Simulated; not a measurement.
Runs of the program on HgTe (Coloradoite). Symmetry: F-43m, No. 216, cubic system. Conventional cell: a = 6.429 Å, b = 6.429 Å, c = 6.429 Å, α = 90.00°, β = 90.00°, γ = 90.00°. Hg (site symmetry -43m) has 4 Te at 2.78 Å as nearest neighbours. Around Te (site symmetry -43m) lie 4 Hg at 2.78 Å.

```csv
task,level,cell,cutoff (eV),smearing,gap on the mesh (eV),pressure (GPa),relaxed volume (Å³/atom)
single point,PBE,as given,262,gaussian 0.029 eV,none,4.6,-
single point,PBE,as given,262,gaussian 0.025 eV,none,4.6,-
relaxation of cell and atoms,RPBE+D4,relaxed,-,fermi-dirac 0.05 eV,-,0.0,35.01
relaxation of cell and atoms,PBE,relaxed,-,fermi-dirac 0.05 eV,-,0.0,36.82
relaxation of cell and atoms,RPBE,relaxed,-,fermi-dirac 0.05 eV,-,0.0,(a)
relaxation of cell and atoms,LDA,relaxed,-,fermi-dirac 0.05 eV,-,0.0,33.34
```

Alike in all rows: potentials or basis all-electron LAPW, scalar-relativistic; no spin polarisation; k mesh 7 × 7 × 7; basis error allowed 0.001 eV/atom.

Problem. Estimate the missing entries.

Solution. (a) 38.58.

Caveats: the volume moved by +11 % from the deposited cell, more than functionals usually miss (some runs); the volume moved by over 15 % (some runs); the volume moved by +16 % from the deposited cell, more than functionals usually miss (some runs).

A k mesh can miss the band edges, and the runs leave out spin-orbit coupling on Hg, Te.

A gap of «none» marks a metal or a gap under the smearing width.

Wall time of the runs with 2 atoms in the input: PBE single point (2 runs), 46 to 57 s each; LDA cell relaxation, 79 s; RPBE cell relaxation, 1.9 min; RPBE+D4 cell relaxation, 2 min; PBE cell relaxation, 2.2 min. They ran on one thread of Intel Xeon at 2.5 GHz (Skylake/Cascade Lake). This isn't a like-for-like benchmark. The hosts were shared, and the program was a development build.
